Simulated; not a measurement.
# RbSiBiS₄: gradients before and after relaxing the atoms

Start: a measured structure from the Crystallography Open Database (COD).

```
Rb Si Bi S
1.0
     6.47140    0.00000    0.00000
     0.00000    6.79990    0.00000
    -5.78699    0.00000   16.94486
Rb Si Bi S
4 4 4 16
Direct
  0.29450 0.74650 0.03636
  0.70550 0.24650 0.46364
  0.70550 0.25350 0.96364
  0.29450 0.75350 0.53636
  0.19777 0.27418 0.15651
  0.80223 0.77418 0.34349
  0.80223 0.72582 0.84349
  0.19777 0.22582 0.65651
  0.23483 0.68294 0.27905
  0.76517 0.18294 0.22095
  0.76517 0.31706 0.72095
  0.23483 0.81706 0.77905
  0.39251 0.31799 0.27795
  0.60749 0.81799 0.22205
  0.60749 0.68201 0.72205
  0.39251 0.18201 0.77795
  0.00290 0.01525 0.14207
  0.99710 0.51525 0.35793
  0.99710 0.98475 0.85793
  0.00290 0.48475 0.64207
  0.01939 0.01308 0.36923
  0.98061 0.51308 0.13077
  0.98061 0.98692 0.63077
  0.01939 0.48692 0.86923
  0.40573 0.24532 0.08724
  0.59427 0.74532 0.41276
  0.59427 0.75468 0.91276
  0.40573 0.25468 0.58724
```

Sites (sets of like atoms) are named by element and the number of their first atom in this list.

All values are calculated (DFT, PBE, plane waves and PAW, scalar-relativistic, 420 eV cutoff, Γ-centred 5×4×2 k-points, Fermi–Dirac smearing 0.02 eV), not measured.

The largest force at the start is 0.39 eV/Å. Relaxing the ions at fixed cell moves them by 0.192 Å at most (atom 9, Bi) and 0.106 Å rms. End positions:

```
CELL_PARAMETERS angstrom
6.47140 0.00000 0.00000
0.00000 6.79990 0.00000
-5.78699 0.00000 16.94486
ATOMIC_POSITIONS crystal
Rb 0.28343 0.75348 0.03499
Rb 0.71657 0.25348 0.46501
Rb 0.71657 0.24652 0.96501
Rb 0.28343 0.74652 0.53499
Si 0.20145 0.27150 0.15924
Si 0.79855 0.77150 0.34076
Si 0.79855 0.72850 0.84076
Si 0.20145 0.22850 0.65924
Bi 0.23814 0.71027 0.27694
Bi 0.76186 0.21027 0.22306
Bi 0.76186 0.28973 0.72306
Bi 0.23814 0.78973 0.77694
S 0.40517 0.32062 0.27931
S 0.59483 0.82062 0.22069
S 0.59483 0.67938 0.72069
S 0.40517 0.17938 0.77931
S 0.00744 0.01091 0.14495
S 0.99256 0.51091 0.35505
S 0.99256 0.98909 0.85505
S 0.00744 0.48909 0.64495
S 0.02793 0.00593 0.36490
S 0.97207 0.50593 0.13510
S 0.97207 0.99407 0.63510
S 0.02793 0.49407 0.86490
S 0.40253 0.25797 0.08620
S 0.59747 0.75797 0.41380
S 0.59747 0.74203 0.91380
S 0.40253 0.24203 0.58620
```

```tsv
site	atom	moved (Å)	first shell before	first shell after	V_zz before (10²¹ V/m²)	η before
Rb	1	0.083	8 S at 3.32–3.58 Å	8 S at 3.32–3.57 Å	2.20	0.09
Si	5	0.050	4 S at 2.10–2.15 Å	4 S at 2.12–2.15 Å	-1.40	0.77
Bi	9	0.192	7 S at 2.66–3.32 Å	7 S at 2.79–3.12 Å	-12.45	0.69
S13	13	0.080	1 Si at 2.15 Å, 1 Bi at 2.69 Å; also 1 Bi at 3.05 Å, 1 Rb at 3.32 Å	1 Si at 2.15 Å	-9.74	0.61
S17	17	0.058	1 Si at 2.13 Å, 1 Bi at 2.66 Å, angle 90°; also 1 Bi at 3.32 Å	1 Si at 2.14 Å	-8.91	0.54
S21	21	0.119	1 Si at 2.10 Å	1 Si at 2.13 Å	7.34	0.55
S25	25	0.089	1 Si at 2.11 Å	1 Si at 2.12 Å	-10.24	0.70
```

Question: How do the gradients change?

Answer: 

```
site  atom  V_zz after  η after  change of V_zz
  Rb     1        2.32     0.26           +0.12
  Si     5        0.95     0.95               –
  Bi     9       12.35     0.28               –
 S13    13       -8.23     0.59           +1.51
 S17    17        6.76     0.99               –
 S21    21        6.83     0.19           -0.51
 S25    25      -10.26     0.68           -0.02
```

The largest change of V_zz along a kept axis is on S13, from -9.74 to -8.23. The whole tensor moves most on Bi, by 10.18 along its most changed direction. In per cent, |V_zz| changes by +5 on Rb, -15 to 0 on S (all sites that start above 0.5, bar those whose gradient vanishes or changes sign or whose main axis turns by over 40°). Where |V_zz| stays above 0.1 and the axes keep their order, η moves most on S21, from 0.55 to 0.19. On Bi, S17, Si the largest principal value lies along another axis in the second run, so the two V_zz can't be compared directly.

Spin–orbit coupling is left out, which by the program's warning shifts gradients at and beside heavy atoms such as Bi by some per cent, and by up to a factor of two.

Timing: of two timed runs behind this (inputs of 28 atoms), the shorter took 55 s of wall time and the longer 3.7 min, on 4 threads of Intel Xeon Platinum 8259CL (Skylake/Cascade Lake). Launch command: `dft run input.yaml --threads 4 --pin off --max-ram 8192MiB --backend cpu --events-out ev --progress --plain --runs-dir out`. The hosts were shared, so the times are rough. The program was a development build.
